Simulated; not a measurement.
## Structures of TiH2: which is lowest?

Plane-wave DFT with scalar-relativistic PAW potentials, cutoff 420 eV, Γ-centred meshes chosen by cell and gap, Gaussian smearing with energies taken to zero width. Every cell was relaxed (cell and atoms) in a run of its own, within the symmetry of its start. Functional: LDA.

Relaxed structures (starts from databases or built by putting these elements on another compound's sites):
A. Fm-3m, 3 atoms in the computed cell, a = 4.342 Å; sites (symmetry × multiplicity) Ti m-3m × 4, H -43m × 8; start: database
B. I4/mmm, 3 atoms in the computed cell, a = 3.153 Å, c = 4.102 Å; sites (symmetry × multiplicity) Ti 4/mmm × 2, H -4m2 × 4; start: database

Question: Rank them by energy. Could pressure change the order?

Answer:
```csv
structure,group,E − E(lowest) (meV/atom),V (Å³/atom),gap on mesh (eV)
B,I4/mmm,0.0,6.80,0.00
A,Fm-3m,2.6,6.82,0.00
```

B and A are level within the 5 meV/atom that separate runs leave open. The two lowest differ in volume by under 3 %, too little for a first-order estimate of what pressure does to that pair (other pairs aren't weighed here). Other structures may lie lower than all of these, and vibrations aren't counted.

Time and hardware: of two timed runs behind this (LDA cell relaxation; inputs of 3 atoms), the shorter needed 18 s of wall time and the longer 24 s, on one thread of Arm Neoverse V1 or Arm Neoverse V2. The hosts were shared, and the program was a development build.
